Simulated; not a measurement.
# HfS3: a strain scan

This session takes HfS3 and sets out to strain the cell along the Voigt pattern (0, 0, 1, 0, 0, 0).

Program: an electronic-structure code. Level of theory: DFT r2SCAN, scalar-relativistic, plane waves, PAW. These are calculated values, not measurements.

1 further run of the same task is left out (set aside as unsound or not needed).

### Step 1. Starting point

Symmetry: P2_1/m, No. 11, monoclinic system. The conventional cell has a = 5.143 Å, b = 3.609 Å, c = 9.226 Å, α = 90.00°, β = 97.45°, γ = 90.00°. Around Hf (site symmetry m) lie 8 S at 2.59 to 2.73 Å. S (site symmetry m) is surrounded by 1 S at 2.08 Å and 2 Hf at 2.60 Å. Around S (site symmetry m) lie 4 Hf at 2.59 to 2.73 Å.

Structure file:

```cif
data_structure
_symmetry_space_group_name_H-M 'P2_1/m'
_symmetry_Int_Tables_number 11
_cell_length_a 5.1425
_cell_length_b 3.6087
_cell_length_c 9.2261
_cell_angle_alpha 90.000
_cell_angle_beta 97.448
_cell_angle_gamma 90.000
_cell_volume 169.77
loop_
_atom_site_label
_atom_site_type_symbol
_atom_site_symmetry_multiplicity
_atom_site_Wyckoff_symbol
_atom_site_fract_x
_atom_site_fract_y
_atom_site_fract_z
_atom_site_occupancy
Hf1 Hf 2 e 0.28504 0.75000 0.65079 1
S1 S 2 e 0.87704 0.75000 0.17922 1
S2 S 2 e 0.23796 0.25000 0.44837 1
S3 S 2 e 0.52686 0.25000 0.82055 1
```

It goes back to an entry of the Materials Project.

This cell was relaxed beforehand with the same method: volume 21.22 Å³/atom, gap on the mesh 1.48 eV.

### Step 2. The reference cell

The reference gives a free energy of -36911.9932 eV, pressure 0.00 GPa, largest force 0.004 eV/Å and gap on the mesh 1.48 eV. It was computed beforehand with the settings of the runs below.

### Step 3. The scan: a strain scan

The cell is strained by ε times the Voigt pattern (0, 0, 1, 0, 0, 0) (xx, yy, zz, yz, xz, xy; engineering shear), with fractional coordinates fixed (clamped ions). The stress on the pattern is the sum of the stress components weighted by it, tension positive.

### Step 4. At ε = -0.1500

input.yaml

```yaml
crystal:
  lattice:
    - [5.1425272491, 0.0, 0.0028642768]
    - [0.0, 3.6087045228, 0.0]
    - [-1.2019162146, 0.0, 7.7753149099]
  atoms:
    - { symbol: Hf, position: [0.2850355743, 0.75, 0.6507879924] }
    - { symbol: Hf, position: [0.7149644257, 0.25, 0.3492120076] }
    - { symbol: S, position: [0.8770426052, 0.75, 0.1792160723] }
    - { symbol: S, position: [0.1229573948, 0.25, 0.8207839277] }
    - { symbol: S, position: [0.2379598265, 0.25, 0.4483650177] }
    - { symbol: S, position: [0.7620401735, 0.75, 0.5516349823] }
    - { symbol: S, position: [0.5268637665, 0.25, 0.8205531227] }
    - { symbol: S, position: [0.4731362335, 0.75, 0.1794468773] }
basis:
  ecutwfc: 500
kpoints:
  mp_grid: { grid: [6, 8, 4] }
hamiltonian:
  xc: r2scan
scf:
  occupations: { method: gaussian, width: 0.05 }
output:
  forces: true
  stress: true
  eigenvalues: true
  write_density: true
  write_potential: true
  elf: true
  volumetric_format: npy
```

Command:

```sh
dft run input.yaml --threads 2 --pin off --max-ram 5120MiB --backend cpu --events-out ev --progress --plain --runs-dir out
```

Standard output (excerpt; [...] marks lines left out):

```text
Warning: RAYON_NUM_THREADS=2 ignored (pool sized by the plan → 2); use --threads N
[...]
Pseudopotentials: kind: paw
Pseudopotential: Hf, paw, valence charge 26, recommended cutoff 500 eV (meta_gga), Hf.paw
Pseudopotential: S, paw, valence charge 6, recommended cutoff 500 eV (meta_gga), S.paw
Functional definition: r2SCAN
[...]
Crystal: 8 atoms, lattice volume = 144.306 Å³
Basis set: ecut = 500 eV, 3705 PW (Γ), exchange–correlation on 160×108×240 points (64 copies of the dense FFT grid, shifted against one another)
Bands: 53, of which v1, the nominal top of the filled ones, is band 44 counted from 1 (43 counted from 0)
Symmetry: 4 space group operations
Space group: P21/m (ITA 11), of the structure as read, at distance tolerance 5.2e-5 Å
k-points: 70 of 192
[...]
SCF iter   1: F=—  HF=-36909.475719 eV  |F-HF|=—  |Δ(HF+E_count)|=         —  Δρ=7.47e-3  dr2=5.65e-2  dr2_τ=1.85e-1  ethr=1.77e-3  ⟨swp⟩=6.5  Hψ=15314  notcnv=0  defer=13
[...]
SCF iter   8: F=-36909.660006 eV  HF=-36909.660006 eV  |F-HF|=9.46e-11  |Δ(HF+E_count)|=   8.07e-8  Δρ=2.18e-6  dr2=8.74e-9  dr2_τ=2.71e-9  ethr=1.14e-10  ⟨swp⟩=14.3  Hψ=29307  notcnv=0
[...]
SCF converged after 8 iterations
Free energy (F): -36909.660006 eV
[...]
E sigma→0 (E₀):  -36909.660006 eV
Fermi energy:    11.771864 eV
[...]
--- Forces (eV/Å), atoms counted from 1 ---
  atom   1  Hf    -0.00477340     0.00000000     0.66378014
  atom   2  Hf     0.00477340    -0.00000000    -0.66378014
  atom   3  S      0.53066947    -0.00000000    -2.20558761
  atom   4  S     -0.53066947     0.00000000     2.20558761
  atom   5  S     -0.00038720    -0.00000000    -2.93468553
  atom   6  S      0.00038720     0.00000000     2.93468553
  atom   7  S      0.51941133    -0.00000000     1.99569960
  atom   8  S     -0.51941133     0.00000000    -1.99569960
[...]
--- Stress (GPa, compression-positive) ---
        8.524673       0.000000       0.000847
        0.000000      20.501659       0.000000
        0.000847       0.000000      32.618833
  P = ⅓ Tr σ = 20.5484 GPa (205.484 kbar)
--- Band table (eV; the first three rows and the last of 70) ---
[...]
```

It took 94 s on 2 threads of Intel Xeon at 2.50GHz (Skylake/Cascade Lake), shared host; peak memory 0.97 GiB.

Density in a lattice plane of the grid's cell (edges 5.14 and 7.87 Å, at 0.250 of the third edge), which holds Hf and S.

Ten even steps from '0' (0.02 e/Å³) to '9' (31.25 e/Å³):
```
0000000000000000
0000000000000000
0000000000000000
0000000000000000
0000000000000000
0000000000000000
0000000000000000
0000000000000000
0000000000000000
0000000000000000
0000000000000000
0000000000145200
0000000000499300
0000000000254100
0000000000000000
0000000000000000
0000000000000000
0000000000000000
0000000000000000
0000000000000000
```
Columns run along the first of these edges and rows up along the second, over one cell in 16 and 20 even steps from the bottom left corner. Atoms in the plane (fractional): Hf at (0.71, 0.35), S at (0.12, 0.82), S at (0.24, 0.45), S at (0.53, 0.82).

ELF in the same plane.

Ten even steps from '0' (0.01) to '9' (0.94):
```
8999743689995003
9998766789997117
9612677513896138
7202677301674037
8887656788862027
8987425898620015
3432112343100001
0124664200000000
1478887520000000
4786468741000001
6871038841255411
6995589713888851
4899998416888851
1578763005888720
0012210002565200
0000000000000000
0000000000000000
0000000000000000
0000000000000000
2677310135531000
```
Columns run along the first of these edges and rows up along the second, over one cell in 16 and 20 even steps from the bottom left corner. Atoms in the plane (fractional): Hf at (0.71, 0.35), S at (0.12, 0.82), S at (0.24, 0.45), S at (0.53, 0.82).

Both are smooth fields of the valence electrons: close to the nuclei they are not physical.

Maxima of ELF outside the ion cores: 0.95 beside S, off the lines to its neighbours, 0.9 Å from S; 0.91 on the S–Hf line, 0.8 Å from S; 0.90 in the shell around S, 0.8 Å from S.

### Step 5. At ε = 0.1125

input.yaml: that of step 4 with these lines changed.

```diff
@@ -2,5 +2,5 @@
   lattice:
-    - [5.1425272491, 0.0, 0.0028642768]
+    - [5.1425272491, 0.0, 0.0037488329]
     - [0.0, 3.6087045228, 0.0]
-    - [-1.2019162146, 0.0, 7.7753149099]
+    - [-1.2019162146, 0.0, 10.1765151027]
   atoms:
@@ -26,5 +26 @@
   eigenvalues: true
-  write_density: true
-  write_potential: true
-  elf: true
-  volumetric_format: npy
```

Command:

```sh
dft run input.yaml --threads 2 --pin off --max-ram 5120MiB --backend cpu --events-out ev --progress --plain --runs-dir out
```

Standard output (excerpt; [...] marks lines left out):

```text
[...]
SCF converged after 8 iterations
Free energy (F): -36911.078700 eV
[...]
E sigma→0 (E₀):  -36911.078700 eV
Fermi energy:    7.782988 eV
[...]
--- Forces (eV/Å), atoms counted from 1 ---
  atom   1  Hf    -0.00089837    -0.00000000     0.01915452
  atom   2  Hf     0.00089837     0.00000000    -0.01915452
  atom   3  S     -0.20321308     0.00000000     1.16405263
  atom   4  S      0.20321308    -0.00000000    -1.16405263
  atom   5  S      0.00069198    -0.00000000     0.92549837
  atom   6  S     -0.00069198     0.00000000    -0.92549837
  atom   7  S     -0.20220746     0.00000000    -1.13503858
  atom   8  S      0.20220746    -0.00000000     1.13503858
[...]
--- Stress (GPa, compression-positive) ---
       -3.563578       0.000000       0.012988
        0.000000      -5.015548       0.000000
        0.012988       0.000000     -14.217948
  P = ⅓ Tr σ = -7.5990 GPa (-75.990 kbar)
--- Band table (eV; the first three rows and the last of 70) ---
[...]
```

It took 83 s on 2 threads of Intel Xeon at 2.50GHz (Skylake/Cascade Lake), shared host; peak memory 1.2 GiB.

### Step 6. Point ε = -0.0750

input.yaml: that of step 5 with these lines changed.

```diff
@@ -2,5 +2,5 @@
   lattice:
-    - [5.1425272491, 0.0, 0.0037488329]
+    - [5.1425272491, 0.0, 0.0031170071]
     - [0.0, 3.6087045228, 0.0]
-    - [-1.2019162146, 0.0, 10.1765151027]
+    - [-1.2019162146, 0.0, 8.4613721079]
   atoms:
```

Command:

```sh
dft run input.yaml --threads 2 --pin off --max-ram 5120MiB --backend cpu --events-out ev --progress --plain --runs-dir out
```

Standard output (excerpt; [...] marks lines left out):

```text
Warning: RAYON_NUM_THREADS=2 ignored (pool sized by the plan → 2); use --threads N
[...]
[... 4 set-up lines as earlier in the session ...]
[...]
Crystal: 8 atoms, lattice volume = 157.038 Å³
Basis set: ecut = 500 eV, 4001 PW (Γ), exchange–correlation on 160×108×256 points (64 copies of the dense FFT grid, shifted against one another)
Bands: 53, of which v1, the nominal top of the filled ones, is band 44 counted from 1 (43 counted from 0)
[... 1 set-up line as earlier in the session ...]
Space group: P21/m (ITA 11), of the structure as read, at distance tolerance 5.4e-5 Å
k-points: 70 of 192
[...]
SCF converged after 8 iterations
Free energy (F): -36911.470011 eV
[...]
E sigma→0 (E₀):  -36911.470011 eV
Fermi energy:    10.316085 eV
[...]
--- Forces (eV/Å), atoms counted from 1 ---
  atom   1  Hf    -0.00155596     0.00000000     0.20567916
  atom   2  Hf     0.00155596     0.00000000    -0.20567916
  atom   3  S      0.21654784     0.00000000    -0.99770919
  atom   4  S     -0.21654784     0.00000000     0.99770919
  atom   5  S     -0.00010906     0.00000000    -1.17799151
  atom   6  S      0.00010906     0.00000000     1.17799151
  atom   7  S      0.21384898     0.00000000     0.93255389
  atom   8  S     -0.21384898     0.00000000    -0.93255389
[...]
--- Stress (GPa, compression-positive) ---
        3.501804       0.000000      -0.008035
        0.000000       7.533000       0.000000
       -0.008035       0.000000      13.866878
  P = ⅓ Tr σ = 8.3006 GPa (83.006 kbar)
--- Band table (eV; the first three rows and the last of 70) ---
[...]
```

Run time: 64 s. Hardware: 2 threads of Intel Xeon at 2.50GHz (Skylake/Cascade Lake), shared host; peak memory 1 GiB.

### Step 7. Point ε = 0.0375

input.yaml: that of step 6 with these lines changed.

```diff
@@ -2,5 +2,5 @@
   lattice:
-    - [5.1425272491, 0.0, 0.0031170071]
+    - [5.1425272491, 0.0, 0.0034961026]
     - [0.0, 3.6087045228, 0.0]
-    - [-1.2019162146, 0.0, 8.4613721079]
+    - [-1.2019162146, 0.0, 9.4904579048]
   atoms:
```

Command:

```sh
dft run input.yaml --threads 2 --pin off --max-ram 5120MiB --backend cpu --events-out ev --progress --plain --runs-dir out
```

Standard output (excerpt; [...] marks lines left out):

```text
Warning: RAYON_NUM_THREADS=2 ignored (pool sized by the plan → 2); use --threads N
[...]
[... 4 set-up lines as earlier in the session ...]
[...]
Crystal: 8 atoms, lattice volume = 176.138 Å³
Basis set: ecut = 500 eV, 4497 PW (Γ), exchange–correlation on 160×108×288 points (64 copies of the dense FFT grid, shifted against one another)
Bands: 53, of which v1, the nominal top of the filled ones, is band 44 counted from 1 (43 counted from 0)
[... 1 set-up line as earlier in the session ...]
Space group: P21/m (ITA 11), of the structure as read, at distance tolerance 5.6e-5 Å
k-points: 70 of 192
[...]
SCF converged after 8 iterations
Free energy (F): -36911.880964 eV
[...]
E sigma→0 (E₀):  -36911.880964 eV
Fermi energy:    8.617624 eV
[...]
--- Forces (eV/Å), atoms counted from 1 ---
  atom   1  Hf    -0.00121724     0.00000000    -0.03221512
  atom   2  Hf     0.00121724    -0.00000000     0.03221512
  atom   3  S     -0.08325532    -0.00000000     0.42934831
  atom   4  S      0.08325532     0.00000000    -0.42934831
  atom   5  S      0.00029208    -0.00000000     0.40422911
  atom   6  S     -0.00029208     0.00000000    -0.40422911
  atom   7  S     -0.08240076     0.00000000    -0.41273914
  atom   8  S      0.08240076    -0.00000000     0.41273914
[...]
--- Stress (GPa, compression-positive) ---
       -1.395366      -0.000000       0.006343
       -0.000000      -2.311404       0.000000
        0.006343       0.000000      -5.504260
  P = ⅓ Tr σ = -3.0703 GPa (-30.703 kbar)
--- Band table (eV; the first three rows and the last of 70) ---
[...]
```

It took 72 s on 2 threads of Intel Xeon at 2.50GHz (Skylake/Cascade Lake), shared host; peak memory 1.1 GiB.

### Step 8. Results of the scan

All points in order; energies are free energies above the reference cell:

| ε | ΔE (meV/atom) | stress on the pattern (GPa) | pressure (GPa) | gap on the mesh (eV) |
| --- | --- | --- | --- | --- |
| -0.1500 | 291.6 | -32.62 | 20.5 | 1.24 |
| -0.0750 | 65.4 | -13.87 | 8.3 | 1.57 |
| 0.0000 | 0.0 | 0.00 | 0.0 | 1.48 |
| 0.0375 | 14.0 | 5.50 | -3.1 | 1.28 |
| 0.1125 | 114.3 | 14.22 | -7.6 | 0.86 |

### Step 9. Results

| quantity | value |
| --- | --- |
| slope of the stress at ε = 0, from the points at -0.0750, 0 and 0.0375 | 159 GPa |

What this shows: From the stress slope, C33 is about 159 GPa with the ions clamped; letting the atoms relax could not make it stiffer. The step is wide, so higher orders mix in. No sampled point lies below the undisturbed cell. The gap on the mesh stays between 0.86 and 1.57 eV. These runs have no spin-orbit coupling; with Hf it would split and shift bands. Layers here are held mostly by dispersion, which this level lacks, so their spacing and the stiffness across them are unreliable there.
